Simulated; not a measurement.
Crystal: CuS.

```
CELL_PARAMETERS angstrom
0.00000 2.43990 2.43990
2.43990 0.00000 2.43990
2.43990 2.43990 0.00000
ATOMIC_POSITIONS crystal
Cu 0.00000 0.00000 0.00000
S 0.50000 0.50000 0.50000
```

Measurements of this composition are mostly on another form, of space group No. 194.

| Property | Result |
| --- | --- |
| Program | unnamed code |
| Task | relaxation of cell and atoms |
| Functional | PBE-PBEsol |
| Potentials or basis | all-electron LAPW, scalar-relativistic |
| Basis error allowed | 0.0005 eV/atom |
| k mesh | 9 × 9 × 9 |
| Occupations | fermi-dirac, width 0.1 eV |
| Spin | no spin polarisation |

At the start: volume 14.53 Å³/atom.

Question: How do energy, volume and symmetry change on relaxing?

Answer: Over 4 steps the energy falls by 2.5 meV/atom and the volume is 14.85 Å³/atom (+2.3 %); space group Fm-3m (No. 225, to 0.05 Å).

Step by step:
```csv
step,energy change (eV),largest force (eV/Å),volume (Å³)
1,0.0000,0.0000,29.05
2,-0.0040,0.0000,29.43
3,-0.0049,0.0000,29.71
4,-0.0049,0.0000,29.71
```

Final structure:
```cif
data_structure
_symmetry_space_group_name_H-M 'P 1'
_symmetry_Int_Tables_number 1
_cell_length_a 3.4764
_cell_length_b 3.4764
_cell_length_c 3.4764
_cell_angle_alpha 60.000
_cell_angle_beta 60.000
_cell_angle_gamma 60.000
_cell_volume 29.71
loop_
_atom_site_label
_atom_site_type_symbol
_atom_site_fract_x
_atom_site_fract_y
_atom_site_fract_z
_atom_site_occupancy
Cu1 Cu 0.00000 0.00000 0.00000 1
S1 S 0.50000 0.50000 0.50000 1
```

Caveat: the run has no spin polarisation.

Cost: the PBE-PBEsol cell relaxation behind this (2 atoms in its input) needed 15 s (wall time) on one thread of Intel Xeon Platinum 8488C (Sapphire Rapids), with a peak memory of 0.36 GiB. Command: `dft run input.yaml --threads 1 --pin off --max-ram 2560MiB --backend cpu --events-out ev --progress --plain --runs-dir out`. The host was shared, and the program was a development build.
